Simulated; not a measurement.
# SnS2: the gap against volume

SnS2, I-42d, a = 5.784 Å, c = 9.952 Å. This isn't the usual stable structure of the compound. The program: PBEsol, PAW, 420 eV, Γ-centred 6×6×6 mesh on 6 atoms, Gaussian smearing 0.02 eV; no spin polarisation. Shape and atoms are relaxed at each volume; x = ln(V/V0) with V0 = 27.742 Å³/atom. The gap is read at the mesh points alone.

```tsv
x	gap y (eV)
-0.1278	1.436
-0.0943	1.495
-0.0619	1.572
-0.0305	1.660
0.0000	?
0.0296	1.807
0.0583	1.845
0.0953	1.903
```

**Question.** Fit a straight line to the other rows, give the volume deformation potential of the gap and its pressure coefficient, and predict the missing gap. B0 = 10.0 GPa.

**Answer.** Means x = -0.01876, y = 1.6740; Σ(Δx)² = 0.04088, ΣΔxΔy = 0.08977; the slope is their ratio. y = 1.7152 + 2.1958 x. The slope is the deformation potential a = dE_g/d ln V = 2.20 eV, and dE_g/dP = −a/B0 = -220 meV/GPa. These are means over the range: the known rows next to V0 give a = 2.5 eV and -245 meV/GPa, nearer the values at zero pressure. At x = 0.0000 the fit asked for gives 1.715 eV. The run gave 1.743 eV, so the fit is 0.028 eV too low, within twice the rms miss on the fitted rows (0.015 eV). Note that the conduction bottom alone leaves its trend there, by 0.02 eV and at the same point of the zone, as when another band takes over that edge.

Semilocal functionals give gaps under the measured ones; changes of the gap mostly carry over better.

Cost: 8 runs of about 21 core-minutes in all, on Arm Neoverse N1 (shared hosts).